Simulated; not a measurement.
# Ti2CS (P6_3/mmc): local probes and further properties, part 2 of 2

Aim: for Ti2CS (P6_3/mmc) in the cell below, make these runs: field gradients and densities at the nuclei; the cell as listed in the source, atoms relaxed.

DFT PBE, scalar-relativistic, plane waves, PAW. Earlier steps stand in the parts before.

### Step 3. The cell as listed in the source

File input.yaml:

```yaml
crystal:
  lattice:
    - [3.21, 0.0, 0.0]
    - [-1.605, 2.7799415461, 0.0]
    - [0.0, 0.0, 11.2]
  atoms:
    - { symbol: Ti, position: [0.3333333333, 0.6666666667, 0.0991173118] }
    - { symbol: Ti, position: [0.6666666667, 0.3333333333, 0.5991173118] }
    - { symbol: Ti, position: [0.3333333333, 0.6666666667, 0.4008826882] }
    - { symbol: Ti, position: [0.6666666667, 0.3333333333, 0.9008826882] }
    - { symbol: C, position: [0.0, 0.0, 0.0] }
    - { symbol: C, position: [0.0, 0.0, 0.5] }
    - { symbol: S, position: [0.6666666667, 0.3333333333, 0.25] }
    - { symbol: S, position: [0.3333333333, 0.6666666667, 0.75] }
basis:
  ecutwfc: 420
  ecutrho_ratio: 4
kpoints:
  mp_grid: { grid: [12, 12, 4] }
hamiltonian:
  xc: pbe
scf:
  occupations: { method: gaussian, width: 0.05 }
output:
  forces: true
  stress: true
  eigenvalues: true
  populations: true
  efg:
    contact_densities: true
    quadrupole_moments_barn: { Ti: 0.247, S: -0.0694 }
relax:
  f_tol: 0.01
  max_steps: 40
```

The run is started by

```console
$ dft run input.yaml --threads 2 --pin off --max-ram 5120MiB --backend cpu --events-out ev --progress --plain --runs-dir out
```

What it wrote:

```text
Warning: output.stress: scf.convergence.dr2_threshold = 1e-7 eV (the SCF's general default) is looser than the 8e-10 eV advised for a printed stress (1e-10 eV for each atom of the cell: 8). What an SCF threshold leaves in a stress goes as its square root, and in the free energy as the threshold itself, and one threshold admits the most on a small cell: of the crystals measured, under no hybrid functional and no lock of the moments, on runs that ended without the residual-converged pass, on stresses that held no estimate of that error, the worst erred by over 100 MPa in a component at 1e-7 eV an atom and by under 5 at 1e-10. Every solve of this run answers to scf.convergence.dr2_threshold, and the tensor of one is reported: a single SCF on the reported geometry and on this run's grids (its basis.xc_grid and basis.ecutrho_ratio typed), with scf.convergence.dr2_threshold at 8e-10 eV or tighter, prints it and tightens no other solve. Else set scf.convergence.dr2_threshold to 8e-10 eV or tighter. The threshold is an SCF's pass mark: one that does not reach it within its budget of iterations ends unconverged, or closes short of it on a stop that the run arms, and scf.convergence.dr2_threshold's page says what that costs each kind of run
Warning: RAYON_NUM_THREADS=2 ignored (pool sized by the plan → 2); use --threads N
Engine: dft, x86_64-unknown-linux-gnu
Pseudopotentials: kind: paw
Pseudopotential: Ti, paw, valence charge 12, recommended cutoff 420 eV (normal), Ti.paw
Pseudopotential: C, paw, valence charge 4, recommended cutoff 420 eV (normal), C.paw
Pseudopotential: S, paw, valence charge 6, recommended cutoff 420 eV (normal), S.paw
Functional definition: PBE
  parameter kappa = 0.804
  parameter beta = 0.06672455060314922
  exchange = pbe_x(kappa = kappa, mu = beta*pi^2/3)
  correlation = pbe_c(beta = beta)
Crystal: 8 atoms, lattice volume = 99.944 Å³
Basis set: ecut = 420 eV, 1993 PW (Γ), exchange–correlation on 48×48×150 points (8 copies of the dense FFT grid, shifted against one another)
Bands: 42, of which v1, the nominal top of the filled ones, is band 34 counted from 1 (33 counted from 0)
Symmetry: 24 space group operations
Space group: P63/mmc (ITA 194), of the structure as read, at distance tolerance 4.6e-5 Å
k-points: 57 of 576
Non-local potential: Ti, projectors of the file, l = 0: 3, l = 1: 2, l = 2: 3, l = 3: 1
Non-local potential: C, projectors of the file, l = 0: 2, l = 1: 2, l = 2: 1
Non-local potential: S, projectors of the file, l = 0: 2, l = 1: 2, l = 2: 2
PAW form: soft (Blöchl's): semilocal exchange-correlation on the pseudo side does not see the compensation charge
PAW one-centre angular grid: Ti, 590 points (default); XC on 64 Gauss nodes
PAW one-centre angular grid: C, 110 points (default); XC on 64 Gauss nodes
PAW one-centre angular grid: S, 110 points (default); XC on 64 Gauss nodes
Initial density: superposition of atomic densities (neutral atoms: chi_scale 0, normalization atom), corrected by the library's trained network
Initial wavefunctions: pseudopotential atomic-orbital guess
Functional: x = pbe(κ = 0.804, μ = 0.2195149727645171), c = pbe(β = 0.06672455060314922)
SCF iter   1: F=—  HF=-12314.854332 eV  |F-HF|=—  |Δ(HF+E_count)|=         —  Δρ=1.85e-3  dr2=2.86e-3  ethr=1.77e-3  ⟨swp⟩=5.3  Hψ=9283  notcnv=0  defer=2
preconditioner: auto → Kerker (q_TF=auto, 2.559 Å⁻¹)  [metal: Δε(μ)=0.038 eV  Ē_g=7.053 eV  σ=0.050 eV  W_gap=0.40  n_scr=38 (ndim 8)  ℏωp=22.3 eV  f_vac=0.000  D(μ)=2.58/eV (n_scr^D=6)]
SCF iter   2: F=—  HF=-12314.852366 eV  |F-HF|=—  |Δ(HF+E_count)|=   1.97e-3  Δρ=8.80e-4  dr2=4.45e-4  ethr=4.21e-6  ⟨swp⟩=2.2  Hψ=3762  notcnv=0  defer=4
SCF iter   3: F=—  HF=-12314.852775 eV  |F-HF|=—  |Δ(HF+E_count)|=   4.10e-4  Δρ=2.85e-4  dr2=5.39e-5  ethr=6.55e-7  ⟨swp⟩=2.0  Hψ=3199  notcnv=0  defer=4
SCF iter   4: F=—  HF=-12314.852821 eV  |F-HF|=—  |Δ(HF+E_count)|=   4.60e-5  Δρ=5.22e-5  dr2=5.62e-6  ethr=7.93e-8  ⟨swp⟩=2.0  Hψ=3286  notcnv=0  defer=4
iter 5 did not close the SCF: its close was put off for the readings that it lacked (scf_convergence_deferred on its scf_iter line)
SCF iter   5: F=-12314.852821 eV  HF=-12314.852821 eV  |F-HF|=5.01e-7  |Δ(HF+E_count)|=   4.45e-9  Δρ=1.60e-5  dr2=6.95e-7  ethr=8.27e-9  ⟨swp⟩=2.0  Hψ=2971  notcnv=0  defer=4
SCF iter   6: F=-12314.852821 eV  HF=-12314.852821 eV  |F-HF|=2.33e-8  |Δ(HF+E_count)|=   1.18e-7  Δρ=5.19e-6  dr2=3.87e-8  ethr=1.02e-9  ⟨swp⟩=6.2  Hψ=8771  notcnv=0
SCF 1 converged in 6 iterations: F = -12314.852821 eV  dr2 = 3.87e-8
relax step   1: F+E_penalty+E_count = -12314.85282098 eV  Δ(F+E_penalty+E_count) = +0.000e0 eV  max|allowed force component| = 1.679e-2 eV/Å  Δτ_max = 0.0000 Å  (6 SCF iters, dr2 threshold 2.50e-6 eV, accepted)
Initial density: handed on by an earlier stage of this run
Initial wavefunctions: those handed on with the density
iter 1 solved again at ethr=9.07e-8 eV; its pass at ethr=3.10e-3 eV (dr2=6.17e-5 eV) is discarded
SCF iter   1: F=—  HF=-12314.852855 eV  |F-HF|=—  |Δ(HF+E_count)|=         —  Δρ=1.39e-4  dr2=5.01e-5  ethr=9.07e-8  ⟨swp⟩=1.8  Hψ=6283  notcnv=0
preconditioner: auto → Kerker (q_TF=auto, 2.559 Å⁻¹)  [metal: Δε(μ)=0.040 eV  Ē_g=7.065 eV  σ=0.050 eV  W_gap=0.43  n_scr=38 (ndim 8)  ℏωp=22.3 eV  f_vac=0.000  D(μ)=2.57/eV (n_scr^D=6)]
SCF iter   2: F=—  HF=-12314.852846 eV  |F-HF|=—  |Δ(HF+E_count)|=   9.26e-6  Δρ=6.17e-5  dr2=1.50e-5  ethr=7.36e-8  ⟨swp⟩=2.0  Hψ=2639  notcnv=0
SCF iter   3: F=—  HF=-12314.852843 eV  |F-HF|=—  |Δ(HF+E_count)|=   2.92e-6  Δρ=2.20e-5  dr2=2.54e-6  ethr=2.20e-8  ⟨swp⟩=2.0  Hψ=2798  notcnv=0
SCF iter   4: F=—  HF=-12314.852843 eV  |F-HF|=—  |Δ(HF+E_count)|=   6.56e-7  Δρ=8.48e-6  dr2=1.94e-7  ethr=3.73e-9  ⟨swp⟩=2.0  Hψ=2922  notcnv=0
iter 5 did not close the SCF: its close was put off for the readings that it lacked (scf_convergence_deferred on its scf_iter line)
SCF iter   5: F=-12314.852843 eV  HF=-12314.852843 eV  |F-HF|=2.56e-9  |Δ(HF+E_count)|=   5.00e-8  Δρ=2.85e-6  dr2=8.86e-9  ethr=2.85e-10  ⟨swp⟩=2.0  Hψ=3052  notcnv=0
SCF iter   6: F=-12314.852843 eV  HF=-12314.852843 eV  |F-HF|=1.24e-10  |Δ(HF+E_count)|=  4.93e-10  Δρ=6.48e-7  dr2=5.09e-10  ethr=1.30e-11  ⟨swp⟩=4.6  Hψ=7533  notcnv=0
SCF 2 converged in 6 iterations: F = -12314.852843 eV  dr2 = 5.09e-10
relax step   2: F+E_penalty+E_count = -12314.85284256 eV  Δ(F+E_penalty+E_count) = -2.158e-5 eV  max|allowed force component| = 2.414e-3 eV/Å  Δτ_max = 0.0008 Å  (6 SCF iters, accepted)
SCF converged after 6 iterations
Free energy (F): -12314.852843 eV
Harris-Foulkes:  -12314.852843 eV  (|F-HF|=1.24e-10)
Internal energy: -12314.849634 eV  (E = F + TS)
E sigma→0 (E₀):  -12314.851238 eV
Entropy (-TS):   -0.003209 eV (-0.401 meV/atom)
Fermi energy:    14.296392 eV
--- Per-component energies (eV) ---
  E_band       = -486.431898
  E_kinetic    = 1492.192526
  E_local      = -3628.208234  (includes V_loc(G=0)·N_el)
  E_nonlocal   = 136.013576
  E_hartree    = 1505.125737
  E_xc         = -689.075587
  E_vxc        = -794.047203  (∫ρ·V_xc dr)
  E_paw        = -5586.773173  (= ΣΔE_a)
  E_vpaw       = -702.635275  (= ΣTr[D̂ρ^β])
  E_aug_tail   = 0.000522  (compensation charges beyond the density's cutoff)
  E_ewald      = -5544.125000
  E_smearing   = -0.003209  (= −TS)
  E_closure    = 0.000000  (closes the sum)
  Σ components = -12314.852843   (vs F -12314.852843, Δ=0.00e0)
--- Forces (eV/Å), atoms counted from 1 ---
  atom   1  Ti     0.00000000     0.00000000    -0.00241434
  atom   2  Ti     0.00000000    -0.00000000    -0.00241434
  atom   3  Ti    -0.00000000     0.00000000     0.00241434
  atom   4  Ti    -0.00000000    -0.00000000     0.00241434
  atom   5  C     -0.00000000    -0.00000000     0.00000000
  atom   6  C      0.00000000    -0.00000000    -0.00000000
  atom   7  S     -0.00000000    -0.00000000     0.00000000
  atom   8  S      0.00000000     0.00000000     0.00000000
  max |Σ_I F_I| component: 1.39e-17 eV/Å
--- Stress (GPa, compression-positive) ---
       -0.357813       0.000000       0.000000
        0.000000      -0.357813       0.000000
        0.000000       0.000000       1.444854
  P = ⅓ Tr σ = 0.2431 GPa (2.431 kbar)
--- PAW observables at the nuclei: V_zz in 10²¹ V/m², potentials from the cell's mean, atoms counted from 1 ---
  atom   1  Ti V_zz =    +0.478335   η = 0.0000   by run symmetry: allowed   C_q = +2.8568 MHz
            electrostatic potential = -2532.014703 V   contact ρ = 56784.179351 e/Å³
  atom   2  Ti V_zz =    +0.478335   η = 0.0000   by run symmetry: allowed   C_q = +2.8568 MHz
            electrostatic potential = -2532.014703 V   contact ρ = 56784.179351 e/Å³
  atom   3  Ti V_zz =    +0.478335   η = 0.0000   by run symmetry: allowed   C_q = +2.8568 MHz
            electrostatic potential = -2532.014703 V   contact ρ = 56784.179351 e/Å³
  atom   4  Ti V_zz =    +0.478335   η = 0.0000   by run symmetry: allowed   C_q = +2.8568 MHz
            electrostatic potential = -2532.014703 V   contact ρ = 56784.179351 e/Å³
  atom   5  C  V_zz =    +0.421439   η = 0.0000   by run symmetry: allowed
            electrostatic potential = -421.449599 V   contact ρ = 869.474336 e/Å³
  atom   6  C  V_zz =    +0.421439   η = 0.0000   by run symmetry: allowed
            electrostatic potential = -421.449599 V   contact ρ = 869.474336 e/Å³
  atom   7  S  V_zz =    +2.014297   η = 0.0000   by run symmetry: allowed   C_q = -3.3802 MHz
            electrostatic potential = -1639.011882 V   contact ρ = 19764.719905 e/Å³
  atom   8  S  V_zz =    +2.014297   η = 0.0000   by run symmetry: allowed   C_q = -3.3802 MHz
            electrostatic potential = -1639.011882 V   contact ρ = 19764.719905 e/Å³
--- Band table (eV; the first three rows and the last of 57) ---
  k-point 0: bands = ["-42.8724", "-42.8684", "-42.8038", "-42.7997", "-19.3911", "-19.3289", "-19.0572", "-19.0235", "-19.0235", "-19.0188", "-19.0188", "-18.9912", "-18.9635", "-18.9635", "-18.9587", "-18.9587", "-0.9935", "-0.8020", "2.7599", "3.4609", "7.2033", "9.5066", "9.7046", "10.6345", "10.6345", "11.2531", "11.2531", "11.9763", "11.9763", "12.5463", "13.6861", "13.6861", "14.1130", "14.1932", "14.1932", "14.3916", "14.3916", "15.1954", "15.1954", "15.3649", "15.7866", "15.7866"]
  k-point 1: bands = ["-42.8719", "-42.8690", "-42.8032", "-42.8003", "-19.3834", "-19.3397", "-19.0457", "-19.0229", "-19.0229", "-19.0195", "-19.0195", "-18.9995", "-18.9627", "-18.9627", "-18.9593", "-18.9593", "-0.9675", "-0.8324", "2.8525", "3.3444", "7.4173", "8.7342", "10.5169", "10.6892", "10.6892", "11.0860", "11.0860", "12.1721", "12.2409", "12.2409", "13.3370", "13.3370", "14.2291", "14.2291", "14.3676", "14.4079", "14.4079", "15.1867", "15.5089", "15.5089", "15.8838", "15.8838"]
  k-point 2: bands = ["-42.8705", "-42.8705", "-42.8017", "-42.8017", "-19.3630", "-19.3630", "-19.0212", "-19.0212", "-19.0212", "-19.0212", "-19.0211", "-19.0211", "-18.9610", "-18.9610", "-18.9610", "-18.9610", "-0.9022", "-0.9022", "3.0871", "3.0871", "7.9751", "7.9751", "10.8486", "10.8486", "10.8486", "10.8486", "11.4014", "11.4014", "12.7606", "12.7606", "12.7606", "12.7606", "14.3218", "14.3218", "14.3218", "14.3218", "14.8053", "14.8053", "16.0929", "16.0929", "16.0929", "16.0929"]
  k-point 56: bands = ["-42.8071", "-42.8071", "-42.8035", "-42.8035", "-19.2739", "-19.2739", "-19.2561", "-19.2561", "-19.2442", "-19.2442", "-19.0836", "-19.0836", "-19.0405", "-19.0405", "-19.0185", "-19.0185", "0.9007", "0.9007", "4.2794", "4.2794", "8.1747", "8.1747", "8.3753", "8.3753", "9.2320", "9.2320", "10.2653", "10.2653", "10.6695", "10.6695", "11.5214", "11.5214", "14.2560", "14.2560", "14.9463", "14.9463", "15.5367", "15.5367", "16.4453", "16.4453", "16.6543", "16.6543"]
--- Relaxed structure (2 steps of the walk, 2 accepted, 0 SCFs on fresh bases) ---
  F+E_penalty+E_count = -12314.85284256 eV   max|allowed force component| = 2.414e-3 eV/Å
  atoms:
    - { symbol: Ti, position: [0.3333333333333333, 0.6666666666666666, 0.09918458684810282] }
    - { symbol: Ti, position: [0.6666666666666666, 0.3333333333333333, 0.5991845868481028] }
    - { symbol: Ti, position: [0.3333333333333333, 0.6666666666666666, 0.40081541315189717] }
    - { symbol: Ti, position: [0.6666666666666666, 0.3333333333333333, 0.9008154131518971] }
    - { symbol: C, position: [1.1391146465236792e-35, -7.2166158608641e-36, 1.2100470675061436e-21] }
    - { symbol: C, position: [1.1391146465236792e-35, -7.2166158608641e-36, 0.5] }
    - { symbol: S, position: [0.6666666666666666, 0.3333333333333333, 0.25] }
    - { symbol: S, position: [0.3333333333333333, 0.6666666666666666, 0.7499999999999999] }
--- Löwdin populations: 8 sites ---
  site symbol       q [e]
     0     Ti     11.3256
     1     Ti     11.3256
     2     Ti     11.3256
     3     Ti     11.3256
     4      C      4.8541
     5      C      4.8541
     6      S      6.3094
     7      S      6.3094
  spilling = 0.005452 (of n_electrons = 68.000000)
```

It took 8 s on 2 threads of Intel Xeon 6975P-C (Granite Rapids), shared host; peak memory 0.63 GiB.

Step by step:

```
step  energy from step 1 (meV/atom)  largest force component (eV/Å)
   1                            0.0                           0.017
   2                            0.0                           0.002
```

Step 1 is the start. The run keeps the 24 symmetry operations that it found, so it can't reach a distortion that breaks them.

Read off: volume 12.493 Å³/atom, pressure 0.24 GPa, no gap.

```csv
site,Vzz (10²¹ V/m²),η,isotope,CQ (MHz)
Ti1,0.478,0.00,49Ti,2.86
Ti2,0.478,0.00,49Ti,2.86
Ti3,0.478,0.00,49Ti,2.86
Ti4,0.478,0.00,49Ti,2.86
C5,0.421,0.00,-,-
C6,0.421,0.00,-,-
S7,2.014,0.00,33S,-3.38
S8,2.014,0.00,33S,-3.38
```

### Step 4. Results

The summary covers parts 1 to 2.

```
                            quantity                   value
              largest field gradient  2.22 × 10²¹ V/m² at S7
largest field gradient (listed cell)  2.01 × 10²¹ V/m² at S7
         pressure at the listed cell                 0.2 GPa
```

In words: The listed cell is at this level's equilibrium volume within 0.3 GPa.
